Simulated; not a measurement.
The elements of this relaxed crystal are hidden behind letters.

```
lattice vectors (Å)
   5.1087    0.0000    0.0000
  -2.5543    4.4242    0.0000
   0.0000    0.0000    4.0958
fractional positions
X 0.8379 0.6757 0.2500
X 0.1621 0.8379 0.7500
X 0.3243 0.1621 0.2500
X 0.1621 0.3243 0.7500
X 0.8379 0.1621 0.2500
X 0.6757 0.8379 0.7500
Z 0.3333 0.6667 0.2500
Z 0.6667 0.3333 0.7500
```

The calculation used DFT PBE, scalar-relativistic, plane waves, PAW. Settings of the last relaxation (8-atom cell): 420 eV, 12×12×10 k points, Gaussian smearing of 0.10 eV, collinear spin.

```
Space group                                 : P6_3/mmc (No. 194)
Conventional cell                           : a = 5.109 Å, c = 4.096 Å
Volume per atom                             : 11.57 Å³
Density                                     : 12.94 g/cm³
Energy over the elements                    : −0.09 eV/atom
Gap on the 12×12×10 mesh of the 8-atom cell : 0 eV (a metal)
Net moment per atom                         : 0.23 μB
```

Energies are uncorrected and count from the elements' standard states at the same level.

Task: X is a d-block element of period 4 and Z is a d-block element of period 6. Which elements are they?

Result: X = Co, Z = W, so the formula is Co3W, here in the Ni3Sn (D0_19) type. Density times volume gives a mean mass of 12.94 × 11.57/1.6605 = 90.2 u per atom, and this set has 90.2 u. Among the elements that the hints allow, noble gases aside, only these give it. Co has 8 Co at 2.49–2.62 Å and 4 W at 2.55 Å; around W lie 12 Co at 2.55 Å.

Spin–orbit coupling, which can matter for W, is left out. Another magnetic order may lie lower. A structure relaxed within its symmetry needn't be a true minimum.

Wall-clock times with 8 atoms in the input, where recorded: PBE single point, 45 s; PBE cell relaxation (2 runs), 2.3 to 8.7 min each. They ran on one thread of Arm Neoverse V1. Launch command: `dft run input.yaml --threads 1 --pin off --max-ram 2560MiB --backend cpu --events-out ev --progress --plain --runs-dir out`. Each time covers all that its run computed. The hosts were shared, and the program was a development build.
